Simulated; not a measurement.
## How far is PAW off for KYS$_{2}$?

```
K Y S
1.0
     2.01080    1.16094    7.29467
    -2.01080    1.16094    7.29467
     0.00000   -2.32187    7.29467
K Y S
1 1 2
Direct
  0.00000 0.00000 0.00000
  0.50000 0.50000 0.50000
  0.23444 0.23444 0.23444
  0.76556 0.76556 0.76556
```

Atoms are numbered in the order listed.

The structure is an experimental refinement, used without relaxation.

All numbers are computed: DFT, PBE, PAW with the program's default frozen-core files, scalar-relativistic; DFT, PBE, all-electron PAW with datasets made for the crystal, scalar-relativistic; DFT, PBE, all-electron LAPW, scalar-relativistic.

For PAW: a Γ-centred 9×9×9 k mesh, Fermi–Dirac smearing of 0.03 eV, cutoff 420 eV, no spin polarisation. The crystal-made all-electron datasets (AE datasets) take a cutoff of 240 eV at this cell. LAPW targets a basis error of 0.5 meV/atom. The runs share mesh, smearing and spin set-up. Plane-wave (PAW) pressures include the program's estimate of the Pulay term.

Stress and pressure are positive in compression.

Spin–orbit coupling is left out, which moves gradients at and beside heavy atoms by some per cent and at worst by a factor of two.

Levels count from the top of the valence band.

| quantity | PAW | AE datasets | LAPW |
| --- | --- | --- | --- |
| pressure (GPa) | 1.17 | 1.17 | 1.17 |
| stress xx (GPa) | 1.19 | 1.19 | 1.19 |
| stress zz (GPa) | 1.13 | 1.13 | 1.13 |
| force on S3, z (eV/Å) | 0.028 | 0.029 | 0.029 |
| band gap (eV) | 2.314 | 2.314 | 2.314 |
| highest filled level at S2 (eV) | -1.124 | -1.124 | -1.124 |
| lowest empty level at S2 (eV) | 3.719 | 3.719 | 3.719 |
| highest filled level at T (eV) | -0.112 | -0.112 | -0.112 |
| lowest empty level at T (eV) | 3.561 | 3.561 | 3.561 |
| highest filled level at L (eV) | -0.773 | -0.773 | -0.773 |
| lowest empty level at L (eV) | 2.742 | 2.742 | 2.742 |
| field gradient Vzz at K1 (10²¹ V/m²) | -1.86 | -1.83 | – |
| field gradient Vzz at Y2 (10²¹ V/m²) | 1.94 | 1.92 | – |

Timing: 3 timed runs behind this (inputs of 4 atoms) needed 38 to 82 s of wall time each, on one thread (processor not recorded). The program was a development build.
